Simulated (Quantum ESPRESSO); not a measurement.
The system is TaTi.

```
CELL_PARAMETERS angstrom
1.63288 -2.29749 0.00000
1.63288 2.29749 0.00000
0.00000 0.00000 4.68413
ATOMIC_POSITIONS crystal
Ta 0.00000 0.00000 0.00000
Ti 0.50000 0.50000 0.50000
```

The cell comes from a database or a generator and needn't be the stable form of this composition.

* Program: Quantum ESPRESSO 7.5
* Task: single point
* Functional: PBEsol
* Potentials or basis: GBRV 1.5 PBEsol
* Cutoff: 762 eV
* Density cutoff: 6095 eV
* k mesh: 10 × 10 × 6
* Occupations: fermi-dirac, width 0.05 eV
* Spin: no spin polarisation

On this cell: pressure -4.4 GPa; largest force under 0.003 eV/Å; band gap on the k mesh none (metal or under the smearing width).

The same run follows on a disturbed copy (atoms moved at random, drawn with an rms of 0.05 Å):

```
Ta Ti
1.0
     1.63288   -2.29749    0.00000
     1.63288    2.29749    0.00000
     0.00000    0.00000    4.68413
Ta Ti
1 1
Direct
  0.01384 0.99945 0.99965
  0.50500 0.50297 0.50084
```

Q: What changes?

A: The energy (extrapolated to zero smearing) moves by +0.0 meV/atom; pressure -4.4 GPa; largest force 0.034 eV/Å; band gap on the k mesh none (metal or under the smearing width).

Forces on the atoms (eV/Å):
```
Ta  -0.032 -0.001  0.009
Ti   0.032  0.001 -0.009
```

Stress tensor (GPa, compression positive):
```
-4.54  0.01 -0.01
 0.01 -3.29  0.00
-0.01  0.00 -5.38
```

Cost: of two timed runs behind this (PBEsol single point; inputs of 2 atoms), the shorter took 23 s of wall time and the longer 39 s, on 2 MPI ranks of AMD EPYC 9R45 (Zen 5). Launch command of the longer: `OMP_NUM_THREADS=1 mpirun -n 2 pw.x -nk 2 -in pw.in > pw.out`. The hosts were shared, so the times are rough.
